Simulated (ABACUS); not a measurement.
Crystal: GaAgS2.

```
CELL_PARAMETERS angstrom
4.06645 -4.06711 0.00000
4.06645 4.06711 0.00000
-4.05923 0.00000 5.19723
ATOMIC_POSITIONS crystal
Ag 0.11817 0.87225 0.50604
Ag 0.87225 0.11817 0.00604
Ga 0.61873 0.36928 0.50627
Ga 0.36928 0.61873 0.00627
S 0.70398 0.99457 0.25486
S 0.49608 0.28294 0.75784
S 0.99457 0.70398 0.75486
S 0.28294 0.49608 0.25784
```

The cell comes from a database or a generator and needn't be the stable form of this composition.

Base run:

```yaml
Program: ABACUS 3.10.1
Functional: PBE
Potentials_or_basis: PseudoDojo NC SR 0.4.1 PBE standard
Cutoff: 1361 eV
Density_cutoff: 5442 eV
Basis: TZDP LCAO (the cutoffs set its grid)
k_mesh: 5 × 5 × 5
Occupations: fermi-dirac, width 0.05 eV
Spin: no spin polarisation
```

Its results: band gap on the k mesh 1.14 eV, direct; pressure 2.6 GPa; largest force 0.243 eV/Å.

Q: The run is repeated on the same cell with these changes: basis from TZDP LCAO (the cutoffs set its grid) to DZP LCAO (the cutoffs set its grid). What comes out?

A: Band gap on the k mesh 1.22 eV, direct; pressure 3.5 GPa; largest force 0.387 eV/Å.

Caveats: the atomic orbitals were generated for these runs and aren't a published set; the basis of atomic orbitals isn't converged, which shifts pressures, moduli and gaps.

Run times: of two timed runs behind this (PBE single point; inputs of 8 atoms), the shorter took 23 s of wall time and the longer 44 s, on 4 MPI ranks of Intel Xeon Platinum 8488C (Sapphire Rapids). Launch command: `OMP_NUM_THREADS=1 mpirun -np 4 abacus > log`. The hosts were shared with other jobs.
